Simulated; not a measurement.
## Lu on an In site in In2O3

All numbers are calculated (PBE, no spin polarisation, no spin-orbit coupling; PAW set soft_2, 420 eV, k-mesh 2×2×2 shifted by half a step), not measured.

The relaxed host crystal (Kohn–Sham gap 0.96 eV):

```cif
data_structure
_symmetry_space_group_name_H-M 'P 1'
_symmetry_Int_Tables_number 1
_cell_length_a 5.8786
_cell_length_b 5.8786
_cell_length_c 5.8786
_cell_angle_alpha 56.614
_cell_angle_beta 56.614
_cell_angle_gamma 56.614
_cell_volume 132.41
loop_
_atom_site_label
_atom_site_type_symbol
_atom_site_fract_x
_atom_site_fract_y
_atom_site_fract_z
_atom_site_occupancy
In1 In 0.64280 0.64280 0.64280 1
In2 In 0.85720 0.85720 0.85720 1
In3 In 0.35720 0.35720 0.35720 1
In4 In 0.14280 0.14280 0.14280 1
O1 O 0.04657 0.75000 0.45343 1
O2 O 0.75000 0.45343 0.04657 1
O3 O 0.45343 0.04657 0.75000 1
O4 O 0.95343 0.25000 0.54657 1
O5 O 0.54657 0.95343 0.25000 1
O6 O 0.25000 0.54657 0.95343 1
```

Supercell of 40 atoms, rows of the matrix [[-1,1,1],[1,-1,1],[1,1,-1]] times the cell vectors; Lu on an In site at (0.643, 0.643, 0.643) in fractions of the cell above. Atoms are relaxed at the host's cell.

How does the lattice relax around the defect, and where do the electrons go?

Distances from the Lu atom (Å), by shell of the perfect crystal:

| shell | perfect crystal | relaxed, charge 0 |
| --- | --- | --- |
| 3 O | 2.16 | 2.18 |
| 3 O | 2.29 | 2.31 |
| 1 In | 3.16 | 3.19 |
| 3 In | 3.30 | 3.31 |

```json
{"charge": "0", "gap of the cell on the mesh (eV)": "2.52", "carriers": "none in the bands"}
```

On this mesh the host's own supercell has a gap of 2.39 eV.

Formation energy of the neutral defect: -4.74 eV, taking atoms from and to the elements' standard states (no corrections for gases), so it belongs to those chemical potentials alone.

A negative value doesn't mean that the atoms enter by themselves: with the elements as reservoirs, compounds of them would form first.

Relaxed cell at charge 0:

```
In2O3 Lu_In charge 0
1.0
    -5.5752   -3.2189    4.9190
     5.5752   -3.2189    4.9190
     0.0000    6.4377    4.9190
Lu In O
1 15 24
Direct
  0.6420 0.6420 0.6420
  0.1427 0.1430 0.6424
  0.1430 0.6424 0.1427
  0.6424 0.1427 0.1430
  0.8584 0.8584 0.8584
  0.3571 0.3555 0.8576
  0.3555 0.8576 0.3571
  0.8576 0.3571 0.3555
  0.3570 0.3570 0.3570
  0.8580 0.8583 0.3563
  0.8583 0.3563 0.8580
  0.3563 0.8580 0.8583
  0.1428 0.1428 0.1428
  0.6434 0.6436 0.1427
  0.6436 0.1427 0.6434
  0.1427 0.6434 0.6436
  0.6017 0.2504 0.3986
  0.1006 0.7492 0.3982
  0.1025 0.2495 0.8983
  0.6018 0.7508 0.8992
  0.2504 0.3986 0.6017
  0.7508 0.8992 0.6018
  0.7492 0.3982 0.1006
  0.2495 0.8983 0.1025
  0.3986 0.6017 0.2504
  0.8983 0.1025 0.2495
  0.8992 0.6018 0.7508
  0.3982 0.1006 0.7492
  0.3950 0.7502 0.6008
  0.8987 0.2519 0.6015
  0.8991 0.7509 0.1015
  0.3980 0.2491 0.1021
  0.6008 0.3950 0.7502
  0.1015 0.8991 0.7509
  0.1021 0.3980 0.2491
  0.6015 0.8987 0.2519
  0.7502 0.6008 0.3950
  0.2491 0.1021 0.3980
  0.2519 0.6015 0.8987
  0.7509 0.1015 0.8991
```

Caveats: semilocal functionals make gaps too small, which shifts levels too; small supercell, so energies and levels can be off by tenths of an eV; the atoms kept the symmetry of the start, so a distorted state could lie lower.

Lu substitutes for In as an isovalent ion: both are trivalent, so the neutral cell has no electron or hole to place, in line with the absence of carriers in the bands. All listed neighbour shells move outward, but only slightly, with both oxygen shells lengthening by the same small amount. This fits Lu³⁺ being somewhat larger than In³⁺, and the split between short and long Lu–O distances survives.

The strongly negative formation energy mainly reflects how much more electropositive Lu is than In, and hence its stronger, more ionic bonding to oxygen. Since only metal atoms are exchanged, the oxygen chemical potential drops out.

The cell's gap of 2.52 eV against 2.39 eV for the host probably arises because Lu's empty 5d and 6s states lie above the In 5s states that form the conduction-band edge, weakening the In 5s network. However, the shifted mesh misses the zone centre, where that band has its minimum, so this difference doesn't establish a wider fundamental gap.

Time and hardware: 4 of the runs behind this (inputs of 10 to 40 atoms) needed 2.6 to 44 s of wall time each, on 8 threads of Arm Neoverse V1. Among them: PBE single point (40 atoms), 2.6 s; PBE cell relaxation (10 atoms), 20 s; PBE relaxation (40 atoms), 44 s. Launch command: `dft run input.yaml --threads 8 --pin off --max-ram 16384MiB --backend cpu --events-out ev --progress --plain --runs-dir out`. Each time covers all that its run computed. The machines were shared, and the program was a development build.
